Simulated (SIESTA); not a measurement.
## TiHg in SIESTA: the effect of functional

Slab: TiHg, a slab with vacuum.

```
Ti Hg
1.0
     3.00900    0.00000    0.00000
     0.00000    3.00900    0.00000
     0.00000    0.00000   25.10250
Ti Hg
3 3
Direct
  0.50000 0.50000 0.29878
  0.50000 0.50000 0.45976
  0.50000 0.50000 0.62073
  0.00000 0.00000 0.37927
  0.00000 0.00000 0.54024
  0.00000 0.00000 0.70122
```

Alike in all runs:

```yaml
Program: SIESTA 5.4.2
Task: band structure
Basis: DZP (energy shift 0.003 Ry; two zetas on semicore shells)
Grid_cutoff: 800 Ry
Energy_shift: 0.003 Ry
k_mesh: 9 × 9 × 1
Occupations: fermi-dirac, width 0.05 eV
Spin: no spin polarisation
```

```csv
functional,potentials or basis,largest force (eV/Å)
LDA,PseudoDojo 0.4 standard (LDA files),0.76
PBEsol,PseudoDojo 0.4 standard (PBEsol files),0.54
AM05,PseudoDojo 0.4 standard (PBEsol files),0.53
WC,PseudoDojo 0.4 standard (PBEsol files),0.52
PW91,PseudoDojo 0.4 standard (PBE files),?
revPBE,PseudoDojo 0.4 standard (PBE files),0.28
RPBE,PseudoDojo 0.4 standard (PBE files),0.28
BLYP,PseudoDojo 0.4 standard (PBE files),0.35
```

**Question.** What does the run with functional PW91 give?

**Answer.** Largest force 0.29 eV/Å.

Caveats: the potentials were made for another functional, which shifts forces and pressure (some runs).

Runs at the PBE level aren't shown here.

Run times: 8 timed runs behind this (inputs of 6 atoms) needed 3 to 4 min of wall time each (median 3.5 min), on one thread of Arm Neoverse V1. Among them: LDA band structure, 3 min; WC band structure, 3.4 min; RPBE band structure, 3.8 min; AM05 band structure, 4 min. The times give a sense of scale, and aren't a controlled comparison. The hosts were shared with other jobs, which can slow a run.
